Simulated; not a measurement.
**CuPd (Skaergaardite): relaxation of cell and atoms with PBEsol**

The system is CuPd (Skaergaardite).

```xyz
2
Lattice="2.9880 0.0000 0.0000 0.0000 2.9880 0.0000 0.0000 0.0000 2.9880" Properties=species:S:1:pos:R:3 pbc="T T T"
Pd    1.4940    1.4940    1.4940
Cu    0.0000    0.0000    0.0000
```

```json
{"Program": "unnamed code", "Task": "relaxation of cell and atoms", "Functional": "PBEsol", "Potentials or basis": "built-in PAW", "Cutoff": "420 eV (not typed: the program's choice for these potentials)", "k mesh": "9 × 9 × 9", "Occupations": "fermi-dirac, width 0.05 eV", "Spin": "no spin polarisation", "Target pressure": "5 GPa", "Target pressure (GPa)": "5"}
```

The relaxed volume is 12.67 Å³/atom and the relaxed cell is a = 2.937 Å, b = 2.937 Å, c = 2.937 Å, α = 90.00°, β = 90.00°, γ = 90.00°. The space group after relaxing (to 0.05 Å) is Pm-3m (No. 221). The energy change on relaxing (the enthalpy is what falls) is -0.0 meV/atom and the ionic steps are 5. The pressure after relaxing is 5.0 GPa and the band gap on the k mesh is none (metal or under the smearing width).

Final structure:
```yaml
crystal:
  lattice:
    - [2.93690, 0.00000, 0.00000]
    - [0.00000, 2.93690, 0.00000]
    - [0.00000, 0.00000, 2.93690]
  atoms:
    - { symbol: Pd, position: [0.50000, 0.50000, 0.50000] }
    - { symbol: Cu, position: [0.00000, 0.00000, 0.00000] }
```

Levels at points of the mesh, in eV from the Fermi level:
| k point | band 15 | band 16 | band 17 | band 18 | band 19 | band 20 | band 21 | band 22 | band 23 |
| --- | --- | --- | --- | --- | --- | --- | --- | --- | --- |
| (0.00, 0.00, 0.00) | -1.16 | -1.16 | -0.11 | -0.11 | -0.11 | 9.10 | 9.10 | 9.10 | 16.48 |

It took 3.8 s on 2 threads of Arm Neoverse V1 (shared host), peak memory 0.3 GiB.

Caveat: the plane-wave basis is chosen anew once the cell has moved, so the energies of steps on either side of that aren't comparable; the PAW data sets come from PBE, with cores solved anew for the run's functional, which leaves a small shift of forces and pressure.
